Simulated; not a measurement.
Trial inputs on HBr

All trials start from this input:

```yaml
crystal:
  lattice:
    - [0.0, 2.88, 2.88]
    - [2.88, 0.0, 2.88]
    - [2.88, 2.88, 0.0]
  atoms:
    - { symbol: H, position: [0.0, 0.0, 0.0] }
    - { symbol: Br, position: [0.5, 0.5, 0.5] }
basis:
  ecutwfc: 420
kpoints:
  mp_grid: { grid: [8, 8, 8] }
hamiltonian:
  xc: pbe
scf:
  occupations: { method: gaussian, width: 0.1 }
output:
  forces: true
  stress: true
  eigenvalues: true
```

Command:

```bash
dft run input.yaml --threads 1 --pin off --max-ram 1331MiB --backend cpu --events-out ev --progress --plain --runs-dir out
```

The run converges in 7 SCF iterations on 29 irreducible k-points: pressure -7.00 GPa, no gap.

These settings were drawn at random to show what each does; none of the numbers is a converged property of the crystal. Each trial's input is given as a difference from the reference's; energies are extrapolated to zero smearing where there is one, and pressure is positive in compression. Charged cells sit in a uniform background, and their pressures hang on that convention.

Trial 1:

```diff
 basis:
+  ecutrho_ratio: 8
 kpoints:
-  mp_grid: { grid: [8, 8, 8] }
+  mp_grid: { grid: [2, 2, 2] }
 scf:
-  occupations: { method: gaussian, width: 0.1 }
+  occupations: { method: cold }
```

The run converges in 11 SCF iterations on 3 irreducible k-points: energy 395 meV per atom above the reference, pressure -3.55 GPa, no gap.

Trial 2 (volume scaled):

```diff
 crystal:
   lattice:
-    - [0.0, 2.88, 2.88]
-    - [2.88, 0.0, 2.88]
-    - [2.88, 2.88, 0.0]
+    - [0.0, 2.9819485597, 2.9819485597]
+    - [2.9819485597, 0.0, 2.9819485597]
+    - [2.9819485597, 2.9819485597, 0.0]
 scf:
+  max_iter: 80
+  convergence: { dr2_threshold: "1e-7 eV" }
```

The run converges in 8 SCF iterations on 29 irreducible k-points: energy 111 meV per atom above the reference, pressure -6.56 GPa, no gap. It warns that the SCF threshold is loose for the stress.

Trial 3:

```diff
 basis:
-  ecutwfc: 420
+  ecutwfc: "20 Ha"
 kpoints:
-  mp_grid: { grid: [8, 8, 8] }
+  mp_grid: { grid: [2, 2, 2] }
 scf:
+  mixing: { beta: 0.034, ndim: 3, preconditioner: local_kerker, q_tf: 0.41 }
+  initial_density: { chi_scale: 0, normalization: atom }
+  max_iter: 58
```

The run converges in 11 SCF iterations on 3 irreducible k-points: energy 392 meV per atom above the reference, pressure -3.39 GPa, no gap.

Trial 4 (origin moved):

```diff
 crystal:
   atoms:
-    - { symbol: H, position: [0.0, 0.0, 0.0] }
-    - { symbol: Br, position: [0.5, 0.5, 0.5] }
+    - { symbol: H, position: [0.455, 0.861, 0.201] }
+    - { symbol: Br, position: [0.955, 1.361, 0.701] }
 kpoints:
-  mp_grid: { grid: [8, 8, 8] }
+  mp_grid: { grid: [4, 4, 4] }
```

The run converges in 8 SCF iterations on 8 irreducible k-points: energy 3.19 meV per atom above the reference, pressure -6.99 GPa, no gap.

Trial 5 (volume scaled):

```diff
 crystal:
   lattice:
-    - [0.0, 2.88, 2.88]
-    - [2.88, 0.0, 2.88]
-    - [2.88, 2.88, 0.0]
+    - [0.0, 2.9364849286, 2.9364849286]
+    - [2.9364849286, 0.0, 2.9364849286]
+    - [2.9364849286, 2.9364849286, 0.0]
 kpoints:
-  mp_grid: { grid: [8, 8, 8] }
+  mp_grid: { kspacing: 0.71 }
```

The run converges in 6 SCF iterations on 4 irreducible k-points: energy 119 meV per atom above the reference, pressure -5.71 GPa, no gap.

Trial 6:

```diff
 crystal:
+  symmetry: { detect: maybe }
 scf:
-  occupations: { method: gaussian, width: 0.1 }
+  occupations: { method: gaussian, width: 0.19 }
+  convergence: { dr2_threshold: "1e-2 eV" }
+  max_iter: 67
```

The program refuses the input:

```text
Error: YAML parse error: error: line 9 column 23: crystal.symmetry.detect: `maybe` is not `auto`, `true`, or `false`
```

Next try, with these keys changed back:

```diff
 crystal:
-  symmetry: { detect: maybe }
```

The run converges in 6 SCF iterations on 29 irreducible k-points: energy 0.21 meV per atom above the reference, pressure -7.01 GPa, no gap. It warns that the SCF threshold is loose for the forces; that the SCF threshold is loose for the stress.

Trial 7 (strained):

```diff
 crystal:
   lattice:
-    - [0.0, 2.88, 2.88]
-    - [2.88, 0.0, 2.88]
-    - [2.88, 2.88, 0.0]
+    - [-0.0075614299, 2.8856795354, 2.9169996288]
+    - [2.9014546585, 0.0141827712, 2.8952554277]
+    - [2.8926482017, 2.8551288775, 0.022989228]
+total_charge: -1
 basis:
-  ecutwfc: 420
+  ecutwfc: 310
 scf:
-  occupations: { method: gaussian, width: 0.1 }
+  occupations: { method: tetrahedron, width: 0.05 }
+  max_iter: 100
```

The run converges in 8 SCF iterations on 260 irreducible k-points: pressure -1.57 GPa (with the neutralising background of the charged cell), no gap. It warns that the printed bands weren't solved further after the SCF; that the cutoff lies under the recommended one, 420 eV for these potentials; that the smearing width isn't read; that forces and stress under tetrahedra may miss the energy's slope.

Trial 8:

```diff
 basis:
-  ecutwfc: 420
+  ecutwfc: 520
```

The run converges in 7 SCF iterations on 29 irreducible k-points: energy 0.84 meV per atom below the reference, pressure -6.99 GPa, no gap.

Trial 9:

```diff
 hamiltonian:
+  dispersion: d4
```

The run converges in 7 SCF iterations on 29 irreducible k-points: pressure -7.81 GPa, no gap.

Trial 10:

```diff
 crystal:
   atoms:
-    - { symbol: H, position: [0.0, 0.0, 0.0] }
-    - { symbol: Br, position: [0.5, 0.5, 0.5] }
+    - { symbol: H, position: [0.127, 0.613, 0.778] }
+    - { symbol: Br, position: [0.627, 1.113, 1.278] }
 basis:
-  ecutwfc: 420
+  ecutwfc: 560
+  precision: f64
 kpoints:
-  mp_grid: { grid: [8, 8, 8] }
+  mp_grid: { grid: [1, 2, 3] }
 hamiltonian:
+  dispersion: d3bjatm
+  pseudopotentials: { kind: nc, frozen_core: stored }
 scf:
-  occupations: { method: gaussian, width: 0.1 }
+  occupations: { method: fermi_dirac, width: "600 K" }
+  max_iter: 74
```

The program refuses the input:

```text
Error: inconsistent input (hamiltonian.pseudopotentials.frozen_core, hamiltonian.pseudopotentials.kind): the key says how the frozen core of a PAW file is taken — remove the key, or set kind: paw or paw_fr
```

Next try, with these keys changed back:

```diff
 hamiltonian:
-  pseudopotentials: { kind: nc, frozen_core: stored }
```

The run converges in 7 SCF iterations on 4 irreducible k-points: pressure -0.67 GPa. It warns that the mesh lowers the symmetry.

Wall time of the runs with 2 atoms in the input, where recorded: PBE+D3(BJ)+ATM single point, 0.98 s; PBE+D4 single point, 1.5 s; PBE single point (9 runs), 0.81 to 9.8 s each. They ran on one thread (processor not recorded). This isn't a like-for-like benchmark. The program was a development build.
